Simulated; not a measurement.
# LaS under changes of volume

One of the cells (44.017 Å³/atom); the others are scaled copies at fixed shape and fractional positions:

```
CELL_PARAMETERS angstrom
4.07550 0.00000 0.00000
0.00000 4.07550 0.00000
0.00000 0.00000 10.60026
ATOMIC_POSITIONS crystal
La 0.50000 0.00000 0.37841
La 0.00000 0.50000 0.62159
S 0.00000 0.50000 0.34544
S 0.50000 0.00000 0.65456
```

```yaml
Program: an electronic-structure code
Functional: PBE
Potentials_or_basis: built-in PAW
Cutoff: "420 eV (not typed: the program's choice for these potentials)"
k_mesh: 7 × 7 × 3
Occupations: fermi-dirac, width 0.05 eV
Spin: no spin polarisation
```

```csv
volume (Å³/atom),energy over the lowest point (meV/atom),largest force (eV/Å)
41.376,26.13,0.332
42.256,11.63,0.216
43.137,3.12,0.109
44.017,0.00,0.023
44.897,1.71,0.117
45.778,?,?
46.658,17.68,0.283
```

**Question.** What does the run at 45.778 Å³/atom give?

**Answer.** Energy over the lowest point 7.75 meV/atom; largest force 0.203 eV/Å.

Worked out: A Birch-Murnaghan fit of order 3 (a polynomial in V^(-2/3)) to the other rows has its minimum at 44.13 Å³/atom with B0 = V·E''(V) = 43 GPa and B' = 4.4 at fixed shape and positions, which overstates the stiffness. It gives 7.75 meV/atom at 45.778 Å³/atom, against the run's 7.75.

Energies are extrapolated to zero smearing.

Run times: 7 timed runs behind this (PBE single point; inputs of 4 atoms) needed 5.9 to 8.5 s of wall time each (median 6.4 s), on 2 threads of Intel Xeon at 2.5 GHz (Skylake/Cascade Lake). Launch command: `dft run input.yaml --threads 2 --pin off --max-ram 5120MiB --backend cpu --events-out ev --progress --plain --runs-dir out`. The hosts were shared with other jobs. The program was a development build.
